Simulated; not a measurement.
# K₂PbS₂O₈: ¹⁷O NMR of the central transition

Cell: a Materials Project structure (computed, not necessarily an observed phase), atoms as given.

Space group R-3m:H (No. 166); a = 5.5934, c = 21.2514 Å, γ = 120.00°.

| site | Wyckoff | site symmetry | x | y | z |
| --- | --- | --- | --- | --- | --- |
| K | 6c | 3m | 0.0000 | 0.0000 | 0.7963 |
| Pb | 3a | -3m | 0.0000 | 0.0000 | 0.0000 |
| S | 6c | 3m | 0.0000 | 0.0000 | 0.5991 |
| O6 | 18h | .m | 0.1458 | 0.2917 | 0.5749 |
| O11 | 6c | 3m | 0.0000 | 0.0000 | 0.3313 |

One atom of each set is listed; the run and its k-mesh use a cell of 13 atoms with edges of 7.79, 7.79, 7.79 Å.

Level of theory: DFT, PBE, plane waves and PAW, with spin–orbit coupling, 420 eV cutoff, Γ-centred 5×5×5 k-points, Fermi–Dirac smearing 0.02 eV.

¹⁷O has I = 5/2 and Q = -25.58 mb (Pyykkö 2018); at 18.8 T its Larmor frequency is ν₀ = 108.6 MHz. Only the quadrupole interaction is simulated: positions count from each site's isotropic chemical shift, and J coupling is left out, as are shift anisotropy and dipolar coupling, which fast spinning averages.

Task: Simulate the second-order pattern (fast magic-angle spinning, Gaussian broadening 0.3 kHz) of site O6 (1 S at 1.50 Å; also 1 Pb at 2.67 Å, 3 K at 2.92–2.99 Å).

Result: The calculation gives C_Q = -8.24 MHz and η = 0.12, so ν_Q = 1.24 MHz and the centre of gravity lies at -34.7 ppm (-3.77 kHz).

offset (kHz), height and a bar:
```
   -9.836          0 
   -9.596          0 
   -9.357          4 #
   -9.118          6 ##
   -8.879          6 ##
   -8.640          6 ##
   -8.400          6 ##
   -8.161          6 ##
   -7.922          7 ##
   -7.683          7 ##
   -7.444          7 ##
   -7.204          7 ##
   -6.965          7 ##
   -6.726          7 ##
   -6.487          8 ##
   -6.248         21 ######
   -6.008         51 ###############
   -5.769         76 #######################
   -5.530         81 ########################
   -5.291         62 ###################
   -5.052         53 ################
   -4.812         49 ###############
   -4.573         46 ##############
   -4.334         45 #############
   -4.095         44 #############
   -3.856         43 #############
   -3.616         44 #############
   -3.377         45 #############
   -3.138         46 ##############
   -2.899         48 ##############
   -2.660         51 ###############
   -2.420         55 #################
   -2.181         62 ###################
   -1.942         78 #######################
   -1.703        100 ##############################
   -1.464         87 ##########################
   -1.224         63 ###################
   -0.985         22 #######
   -0.746          1 
   -0.507          0
```

At O6 V_zz points along its bond to S (within 4°).

Time and hardware: the run behind this (13 atoms in its input) needed 3.9 min of wall time on one thread of Arm Neoverse V1. The command was `dft run input.yaml --threads 1 --pin off --max-ram 2560MiB --backend cpu --events-out ev --progress --plain --runs-dir out`. The host was shared with other jobs. The program was a development build.
